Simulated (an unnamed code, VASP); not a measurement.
**One calculation of AgI, two programs**

INCAR

```
PREC = Accurate
ENCUT = 520
EDIFF = 1E-7
ISMEAR = -1
SIGMA = 0.05
LREAL = F
LASPH = T
NELM = 100
ALGO = Normal
ISIF = 2
LWAVE = F
LCHARG = F
GGA = CA
NBANDS = 16
```

The input KPOINTS:

```
regular mesh
0
Gamma
  8 8 8
```

File POSCAR:

```
AgI
1.0
    0.0000000000      3.0845000000      3.0845000000
    3.0845000000      0.0000000000      3.0845000000
    3.0845000000      3.0845000000      0.0000000000
I Ag
1 1
Direct
    0.5000000000      0.5000000000      0.5000000000
    0.0000000000      0.0000000000      0.0000000000
```

Contents of input.yaml:

```yaml
crystal:
  lattice:
    - [0.0, 3.0845, 3.0845]
    - [3.0845, 0.0, 3.0845]
    - [3.0845, 3.0845, 0.0]
  atoms:
    - { symbol: I, position: [0.5, 0.5, 0.5] }
    - { symbol: Ag, position: [0.0, 0.0, 0.0] }
kpoints:
  mp_grid: { grid: [8, 8, 8] }
  band_path:
    path:
      - [0.0, 0.0, 0.0]
      - [0.5, 0.0, 0.5]
      - [0.5, 0.25, 0.75]
      - [0.375, 0.375, 0.75]
      - [0.0, 0.0, 0.0]
      - [0.5, 0.5, 0.5]
      - [0.625, 0.25, 0.625]
      - [0.5, 0.25, 0.75]
    npoints: 12
scf:
  occupations: { method: fermi_dirac, width: 0.05 }
hamiltonian:
  xc: lda
  pseudopotentials: { kind: all_electron, lapw: { basis_error: 0.001 } }
output:
  forces: true
  stress: true
  eigenvalues: true
```

Alike in both runs: functional LDA; k mesh 8 × 8 × 8; occupations fermi-dirac, width 0.05 eV; no spin polarisation.

|  | VASP | unnamed code |
| --- | --- | --- |
| version | VASP 6.6.1 | unnamed code |
| potentials or method | VASP PAW LDA potentials, release 64 (I, Ag) | all-electron LAPW, scalar-relativistic |
| plane-wave cutoff (eV) | 520 | see its input |
| task | single point | band structure |

The unnamed code gave:

```
gap on the k mesh at the Fermi level (eV) : 0.52
least direct gap on the mesh (eV)         : 1.99
pressure (GPa)                            : -5.2
```

Question: What did VASP give for the same quantities?

Answer: gap on the k mesh at the Fermi level (eV): 0.54; least direct gap on the mesh (eV): 2.02; pressure (GPa): -5.2.

The unnamed code ran all-electron here, so the differences hold the error of VASP's frozen core and of both bases.

Caveats: spin-orbit coupling is left out, which moves the levels of the heavy elements. A k mesh can miss the band edges.

How long it took:

|  | VASP | unnamed code |
| --- | --- | --- |
| wall time | not given | 18 s |
| run on | 1 core | 1 thread |
| processor | Intel Xeon 6975P-C (Granite Rapids) | Arm Neoverse V1 |
| launch command | `mpirun -np 1 vasp_std > vasp.out` | `dft run input.yaml --threads 1 --pin off --max-ram 3072MiB --backend cpu --events-out ev --progress --plain --runs-dir out` |

Each time is that of a single run on a host shared with other jobs, which can slow it. A run may also have computed things that aren't shown. The unnamed code was a development build.
